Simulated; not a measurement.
Computed with DFT PBE, scalar-relativistic, plane waves, PAW.

Structure of TiO:

```xyz
2
Lattice="0.0000 2.1407 2.1407 2.1407 0.0000 2.1407 2.1407 2.1407 0.0000" Properties=species:S:1:pos:R:3 pbc="T T T"
Ti    0.0000    0.0000    0.0000
O     2.1407    2.1407    2.1407
```

Plane waves to 420 eV, a k mesh through Γ of 16×16×16 on the computed 2-atom cell and Gaussian smearing (0.10 eV); no spin polarisation.

Levels along Γ–X–U | K–Γ–L–W–X, in eV from the Fermi level, sorted by energy at each point. Points in fractions of the primitive reciprocal vectors: Γ (0.000 0.000 0.000), X (0.500 0.000 0.500), U (0.625 0.250 0.625), K (0.375 0.375 0.750), L (0.500 0.500 0.500), W (0.500 0.250 0.750).
| point | k (1/Å, with 2π) | band 7 | band 8 | band 9 | band 10 | band 11 | band 12 | band 13 |
| --- | --- | --- | --- | --- | --- | --- | --- | --- |
| Γ | 0.000 | -5.66 | -5.66 | -1.03 | -1.03 | -1.03 | 0.28 | 0.28 |
| - | 0.210 | -5.76 | -5.76 | -1.18 | -0.79 | -0.79 | 0.33 | 0.54 |
| - | 0.419 | -5.98 | -5.98 | -1.60 | -0.18 | -0.18 | 0.46 | 0.84 |
| - | 0.629 | -6.19 | -6.19 | -2.14 | 0.56 | 0.56 | 0.67 | 1.20 |
| - | 0.839 | -6.33 | -6.33 | -2.67 | 0.90 | 1.22 | 1.22 | 1.56 |
| - | 1.048 | -6.39 | -6.39 | -3.11 | 1.12 | 1.67 | 1.67 | 1.80 |
| - | 1.258 | -6.41 | -6.41 | -3.40 | 1.27 | 1.82 | 1.88 | 1.88 |
| X | 1.468 | -6.40 | -6.40 | -3.49 | 1.33 | 1.78 | 1.94 | 1.94 |
| - | 1.542 | -6.46 | -6.42 | -3.44 | 1.36 | 1.79 | 1.93 | 1.93 |
| - | 1.616 | -6.62 | -6.48 | -3.27 | 1.47 | 1.82 | 1.88 | 1.91 |
| - | 1.690 | -6.84 | -6.57 | -3.02 | 1.63 | 1.81 | 1.86 | 1.87 |
| - | 1.764 | -7.11 | -6.68 | -2.71 | 1.71 | 1.81 | 1.84 | 1.92 |
| - | 1.838 | -7.40 | -6.81 | -2.36 | 1.59 | 1.73 | 1.97 | 2.08 |
| - | 1.912 | -7.69 | -6.95 | -1.98 | 1.46 | 1.64 | 2.02 | 2.36 |
| U | 1.986 | -7.97 | -7.08 | -1.57 | 1.30 | 1.54 | 2.04 | 2.64 |
| K | 1.986 | -7.97 | -7.08 | -1.57 | 1.30 | 1.54 | 2.04 | 2.64 |
| - | 2.209 | -7.76 | -7.42 | -0.34 | 0.78 | 1.14 | 2.00 | 3.40 |
| - | 2.431 | -7.57 | -7.46 | 0.24 | 0.65 | 0.66 | 1.78 | 3.76 |
| - | 2.654 | -7.45 | -7.04 | -0.26 | 0.16 | 0.98 | 1.44 | 3.50 |
| - | 2.876 | -7.07 | -6.57 | -0.66 | -0.32 | 0.61 | 0.98 | 2.70 |
| - | 3.098 | -6.50 | -6.11 | -0.90 | -0.70 | -0.13 | 0.64 | 1.63 |
| - | 3.321 | -5.93 | -5.78 | -1.01 | -0.94 | -0.77 | 0.40 | 0.68 |
| Γ | 3.543 | -5.66 | -5.66 | -1.03 | -1.03 | -1.03 | 0.28 | 0.28 |
| - | 3.725 | -5.81 | -5.81 | -0.98 | -0.93 | -0.93 | 0.47 | 0.47 |
| - | 3.906 | -6.18 | -6.18 | -0.85 | -0.66 | -0.66 | 1.00 | 1.00 |
| - | 4.088 | -6.64 | -6.64 | -0.62 | -0.26 | -0.26 | 1.71 | 1.71 |
| - | 4.269 | -7.08 | -7.08 | -0.28 | 0.20 | 0.20 | 2.45 | 2.45 |
| - | 4.451 | -7.42 | -7.42 | 0.18 | 0.65 | 0.65 | 3.11 | 3.11 |
| - | 4.632 | -7.64 | -7.64 | 0.62 | 0.98 | 0.98 | 3.58 | 3.58 |
| L | 4.814 | -7.72 | -7.72 | 0.83 | 1.11 | 1.11 | 3.75 | 3.75 |
| - | 4.962 | -7.72 | -7.70 | 0.79 | 0.96 | 1.12 | 3.43 | 3.72 |
| - | 5.110 | -7.72 | -7.63 | 0.63 | 0.66 | 1.20 | 3.07 | 3.62 |
| - | 5.259 | -7.71 | -7.55 | 0.29 | 0.42 | 1.35 | 2.70 | 3.46 |
| - | 5.407 | -7.71 | -7.48 | 0.01 | 0.16 | 1.55 | 2.33 | 3.27 |
| - | 5.555 | -7.71 | -7.46 | -0.17 | -0.07 | 1.75 | 2.01 | 3.09 |
| - | 5.703 | -7.71 | -7.54 | -0.26 | -0.23 | 1.79 | 1.89 | 2.95 |
| W | 5.852 | -7.71 | -7.71 | -0.29 | -0.29 | 1.71 | 1.94 | 2.90 |
| - | 5.957 | -7.71 | -7.55 | -0.88 | 0.26 | 1.70 | 1.94 | 2.84 |
| - | 6.061 | -7.54 | -7.35 | -1.48 | 0.76 | 1.69 | 1.94 | 2.68 |
| - | 6.166 | -7.28 | -7.13 | -2.06 | 1.18 | 1.67 | 1.94 | 2.43 |
| - | 6.271 | -6.98 | -6.89 | -2.60 | 1.51 | 1.62 | 1.94 | 2.14 |
| - | 6.376 | -6.69 | -6.66 | -3.06 | 1.53 | 1.75 | 1.91 | 1.94 |
| - | 6.481 | -6.48 | -6.47 | -3.38 | 1.39 | 1.81 | 1.89 | 1.94 |
| X | 6.585 | -6.40 | -6.40 | -3.49 | 1.33 | 1.78 | 1.94 | 1.94 |

Spin polarisation was left out, and a magnetic state may lie lower.

Cost: 1 run of about 0.2 core-minutes, on Intel Xeon 6975P-C (Granite Rapids) (shared hosts).